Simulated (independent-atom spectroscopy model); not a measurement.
**Electron backscattering and penetration of Ba₂Mn₂Sb₂O**

Material: Ba₂Mn₂Sb₂O, density 5.556 g/cm³ (from a cell in the Crystallography Open Database). Monte Carlo simulation with 6000 electron tracks, free-atom Dirac elastic cross sections and the Joy-Luo stopping power; no straggling, secondaries or channelling.

Beam tilt 45° from the normal.

```
beam (keV)  backscatter coefficient  mean exit energy / beam energy  depth holding 99 % of tracks (nm)  median deposition depth (nm)  radius holding 90 % of exits (nm)
        10                     0.48                            0.77                                540                           150                                300
        30                     0.50                            0.78                               3200                           880                               1800
        50                     0.50                            0.79                               7500                          2100                               4200
```

Run: 3.4 s of CPU time on 1 thread of Intel(R) Xeon(R) Processor @ 2.60GHz (shared host), peak memory 0.87 GiB.
